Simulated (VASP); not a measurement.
**CdPbS2 under changes of volume**

One of the cells (24.736 Å³/atom); the others are scaled copies at fixed shape and fractional positions:

```
Pb Cd S
1.0
     4.11868    0.00000    0.00000
     0.00000    4.11868    0.00000
     0.00000    0.00000    5.83280
Pb Cd S
1 1 2
Direct
  0.50000 0.50000 0.50000
  0.00000 0.00000 0.00000
  0.50000 0.50000 0.00000
  0.00000 0.00000 0.50000
```

The cell comes from a database or a generator and needn't be the stable form of this composition.

| Property | Result |
| --- | --- |
| Program | VASP 6.6.1 |
| Functional | PBE |
| Potentials or basis | VASP PAW PBE potentials, release 64 (Pb_d, Cd, S) |
| Cutoff | 520 eV |
| k mesh | 7 × 7 × 5 |
| Occupations | fermi-dirac, width 0.05 eV |
| Spin | no spin polarisation |

```tsv
volume (Å³/atom)	energy over the lowest point (meV/atom)	pressure (GPa)
22.796	?	?
23.281	4.44	2.1
23.766	0.00	0.8
24.736	2.03	-1.5
25.221	7.75	-2.4
25.706	16.18	-3.3
```

Problem. What does the run at 22.796 Å³/atom give?

Solution. Energy over the lowest point 13.10 meV/atom; pressure 3.6 GPa.

Worked out: A Birch-Murnaghan fit of order 3 (a polynomial in V^(-2/3)) to the other rows has its minimum at 24.10 Å³/atom with B0 = V·E''(V) = 57 GPa and B' = 4.5 at fixed shape and positions, which overstates the stiffness. It gives 13.09 meV/atom at 22.796 Å³/atom, against the run's 13.10, and -dE/dV = 3.6 GPa, against 3.6.

Energies are extrapolated to zero smearing.

Timing: 6 timed runs behind this (PBE equation of state; inputs of 4 atoms) took 91 s to 2 min of wall time each (median 1.8 min), on one MPI rank of AMD EPYC 7R43 (Zen 3). Launch command: `mpirun -np 1 vasp_std > vasp.out`. The hosts were shared with other jobs.
